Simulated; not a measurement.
Method: DFT PBE, scalar-relativistic, plane waves, PAW. All cells share a 420 eV cutoff and Γ-centred k meshes spaced at most 0.3 Å⁻¹ (0.19 for metals, 2π included).

All energies are static (0 K, no zero-point motion). Larger cells and other orderings weren't all tried, so the list isn't exhaustive. For metals, differences of a few meV/atom aren't resolved. Spin–orbit coupling is left out. No run is spin-polarised.

3 distinct structures were compared, and 2 of them are shown here.

**Question.** Order these relaxed structures of PW by energy, lowest first, with the energy over the lowest of them.
A.

```
P W
1.0
     3.05592    0.00000    0.00000
    -1.52796    2.64650    0.00000
     0.00000    0.00000    7.20950
P W
2 2
Direct
  0.00000 0.00000 0.00000
  0.00000 0.00000 0.50000
  0.33333 0.66667 0.25000
  0.66667 0.33333 0.75000
```

B.

```
P W
1.0
     5.75718    0.00000    0.00000
     0.00000    3.26783    0.00000
     0.00000    0.00000    6.25162
P W
4 4
Direct
  0.81547 0.75000 0.56619
  0.18453 0.25000 0.43381
  0.68453 0.25000 0.06619
  0.31547 0.75000 0.93381
  0.98628 0.75000 0.18807
  0.01371 0.25000 0.81193
  0.51372 0.25000 0.68807
  0.48629 0.75000 0.31193
```

**Answer.** B (0 meV/atom), A (413 meV/atom).

Run times: 7 of the runs behind this (PBE cell relaxation) took 8.5 s to 2.5 min of wall time each (median 28 s), on 1 to 2 threads of Arm Neoverse V1 (where recorded). Some hosts were shared, so the times are rough. The program was a development build.
